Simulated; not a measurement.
Runs of the program on Se. The structure is trigonal, space group P3_121 (No. 152). The conventional cell has a = 4.366 Å, b = 4.366 Å, c = 4.954 Å, α = 90.00°, β = 90.00°, γ = 120.00°. Around Se (site symmetry 2) lie 2 Se at 2.37 Å.

| task | level | potentials or basis | spin | k mesh | cutoff (eV) | smearing | search for lower states | basis error allowed | gap on the mesh (eV) | pressure (GPa) | moment (μB) | largest force (eV/Å) |
| --- | --- | --- | --- | --- | --- | --- | --- | --- | --- | --- | --- | --- |
| band structure | r2SCAN | all-electron LAPW, scalar-relativistic | off | 7 × 7 × 6 | 299 | fermi-dirac 0.05 eV | - | 0.002 eV/atom | 1.47 | 1.4 | - | (d) |
| phonons | BLYP+D4 | all-electron LAPW, scalar-relativistic | off | 7 × 7 × 6 | 354 | fixed | - | 0.001 eV/atom | 1.24 | - | - | 0.72 |
| single point | PBE+D3(BJ)+ATM | all-electron LAPW, scalar-relativistic | collinear, antiferromagnetic start | 7 × 7 × 6 | 326 | fermi-dirac 0.15 eV | off | 0.001 eV/atom | 1.22 | 0.9 | 0.00 | (c) |
| band structure | PBEsol | all-electron LAPW, scalar-relativistic | off | 7 × 7 × 6 | 299 | fermi-dirac 0.05 eV | - | 0.002 eV/atom | 1.14 | 0.2 | - | 0.28 |
| single point | PBE | all-electron LAPW, scalar-relativistic | off | 7 × 7 × 6 | 326 | fermi-dirac 0.05 eV | - | 0.001 eV/atom | 1.22 | 2.8 | - | 0.40 |
| projected density of states | PBEsol-PBE | all-electron LAPW, scalar-relativistic | collinear, antiferromagnetic start | 7 × 7 × 6 | 326 | fermi-dirac 0.01 eV | off | 0.001 eV/atom | 1.14 | -0.4 | 0.00 | 0.22 |
| single point | PBE | all-electron LAPW, scalar-relativistic | off | 4 × 4 × 4 | 299 | fermi-dirac 0.04 eV | - | 0.002 eV/atom | 1.21 | 2.8 | - | 0.40 |
| projected density of states | revPBE | all-electron LAPW, inner shells corrected to Dirac's equation | collinear, random start | 7 × 7 × 6 | 298 | methfessel-paxton 0.025 eV | - | 0.002 eV/atom | 1.27 | 4.0 | 0.00 | 0.39 |
| band structure | LDA | all-electron LAPW, scalar-relativistic | off | 7 × 7 × 6 | 299 | fermi-dirac 0.05 eV | - | 0.002 eV/atom | 1.10 | (b) | - | (a) |
| projected density of states | RPBE | all-electron LAPW, point nuclei | collinear, ferromagnetic start | 7 × 7 × 6 | 353 | tetrahedron | off | 0.0005 eV/atom | 1.29 | 4.5 | 0.00 | 0.38 |

Alike in all rows: cell as given.

**Question.** Fill in the values left out.

**Answer.** (a) 0.21; (b) -1.3; (c) 0.41; (d) 0.06.

Caveats: the mesh misses the band edges, which the band path finds closer together (some runs); an odd mesh through Γ misses points on the zone boundary, where band edges often lie (some runs); the program warned that the printed levels may be off, so bands, gaps and densities of states are rough (some runs).

A k mesh can miss the band edges, and the runs leave out spin-orbit coupling on Se.

Not every run made on this cell is shown here.

Timing: 10 timed runs behind this took 12 s to 11 min of wall time each (median 92 s), on 2 threads of various AMD EPYC, Arm Neoverse and Intel Xeon processors. Among them: PBE single point (2 runs, 3 atoms), 12 to 40 s each; LDA band structure (3 atoms), 50 s; PBEsol band structure (3 atoms), 55 s; r2SCAN band structure (3 atoms), 62 s; BLYP+D4 phonon run, 7.6 min. Launch command of the longest: `dft run input.yaml --threads 2 --pin off --max-ram 6144MiB --backend cpu --events-out ev --progress --plain --runs-dir out`. The times give a sense of scale, and aren't a controlled comparison. The hosts were shared, and the program was a development build.
